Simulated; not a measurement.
O-17 NMR of the central transition in Sn2P2O7

Cell: a computed structure from the Materials Project (it need not be an observed phase).

Space group C2/c (No. 15); a = 7.0849, b = 9.6771, c = 9.5356 Å, β = 99.96°.

```
site  Wyckoff  site symmetry       x       y       z
  Sn       8f              1  0.5009  0.1928  0.9945
   P       8f              1  0.7977  0.0230  0.2849
  O9       8f              1  0.8311  0.8814  0.3525
 O10       8f              1  0.7402  0.1379  0.3832
 O11       8f              1  0.6570  0.0184  0.1419
 O13       4e              2  0.5000  0.5852  0.2500
```

One atom of each set is listed; the run and its k-mesh use a cell of 22 atoms with edges of 6.00, 6.00, 9.54 Å.

All values are calculated (DFT, r2SCAN, plane waves and PAW, scalar-relativistic, 500 eV cutoff, Γ-centred 4×4×3 k-points, Fermi–Dirac smearing 0.02 eV), not measured.

O-17 has I = 5/2 and Q = -25.58 mb (Pyykkö 2018); at 11.7 T its Larmor frequency is ν₀ = 67.6 MHz. Only the quadrupole interaction is simulated: positions count from each site's isotropic chemical shift, and J coupling is left out, as are shift anisotropy and dipolar coupling, which fast spinning averages.

**Question.** What does the O-17 spectrum (fast magic-angle spinning) show for each site?

**Answer.** 

| site | first shell | C_Q (MHz) | η | P_Q (MHz) | δ_QIS (ppm) | breadth (kHz) |
| --- | --- | --- | --- | --- | --- | --- |
| O9 | 1 P at 1.52 Å; also 2 Sn at 2.50–2.99 Å | -5.96 | 0.26 | 6.03 | -47.8 | 7.38 |
| O10 | 1 P at 1.55 Å, 2 Sn at 2.29–2.56 Å | -6.54 | 0.41 | 6.72 | -59.3 | 9.28 |
| O11 | 1 P at 1.54 Å; also 2 Sn at 2.35–2.57 Å | -6.03 | 0.43 | 6.21 | -50.7 | 7.95 |
| O13 | 2 P at 1.64 Å, angle 137°; also 2 Sn at 3.17 Å | -8.69 | 0.35 | 8.87 | -103 | 16.1 |

δ_QIS = −(ν_Q²/30ν₀²)[I(I+1) − 3/4](1 + η²/3) × 10⁶ ppm with ν_Q = 3|C_Q|/[2I(2I−1)]; it falls as 1/B₀² in ppm, and the breadth as 1/B₀ in kHz.

The broadest static pattern spans 46 kHz. The table holds for spinning faster than that; slower spinning leaves sidebands.

At O9 and O11 V_zz points along its bond to P (within 3°) in each case. At O10 V_zz points along its shortest bond, to P (within 5°). At O13 V_zz runs parallel to the line that joins its two neighbours (within 1°).

At this cell the principal stresses reach 5 GPa in size with r2SCAN, which can matter for small gradients. The largest force is 0.7 eV/Å, so the atoms aren't at the calculated equilibrium and relaxing them would move these values. Without spin–orbit coupling (the program notes it for Sn) the gradients can shift by some per cent, and by up to a factor of two, as the program warns.

Cost: the run behind this (22 atoms in its input) needed 2.3 min of wall time on one thread of Arm Neoverse V1. Command: `dft run input.yaml --threads 1 --pin off --max-ram 2560MiB --backend cpu --events-out ev --progress --plain --runs-dir out`. The host was shared with other jobs. The program was a development build.
